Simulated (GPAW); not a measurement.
Crystal: SrTe.

```xyz
2
Lattice="4.0879 0.0000 0.0000 0.0000 4.0879 0.0000 0.0000 0.0000 4.0879" Properties=species:S:1:pos:R:3 pbc="T T T"
Te    2.0440    2.0440    2.0440
Sr    0.0000    0.0000    0.0000
```

The cell comes from a database or a generator and needn't be the stable form of this composition.

```yaml
Program: GPAW 26.7.0
Task: single point
Functional: PBE
Potentials_or_basis: GPAW PAW data sets (gpaw-data 1.2.1)
Cutoff: 600 eV
Basis: pw
k_mesh: 7 × 7 × 7
Occupations: fermi-dirac, width 0.05 eV
Spin: no spin polarisation
```

On this cell: pressure 0.0 GPa; largest force zero by symmetry; band gap on the k mesh 0.89 eV, direct.

The same run follows on a disturbed copy (atoms moved at random, drawn with an rms of 0.05 Å):

```
Te Sr
1.0
     4.08792    0.00000    0.00000
     0.00000    4.08792    0.00000
     0.00000    0.00000    4.08792
Te Sr
1 1
Cartesian
  2.0589 2.0329 2.0332
  0.0063 -0.0646 -0.0145
```

What does the disturbed cell give?

The energy moves by +0.7 meV/atom; pressure 0.0 GPa; largest force 0.051 eV/Å; band gap on the k mesh 0.89 eV, direct.

Forces in eV/Å, atoms in the order of the input:
```
Te  -0.008 -0.050 -0.004
Sr   0.008  0.050  0.004
```

Caveats: spin-orbit coupling is left out, which moves the levels of the heavy elements; an odd mesh through Γ misses points on the zone boundary, where band edges often lie.

Timing: of two timed runs behind this (PBE single point; inputs of 2 atoms), the shorter took 10 s of wall time and the longer 70 s, on one thread of Arm Neoverse V2. The hosts were shared, so the times are rough.
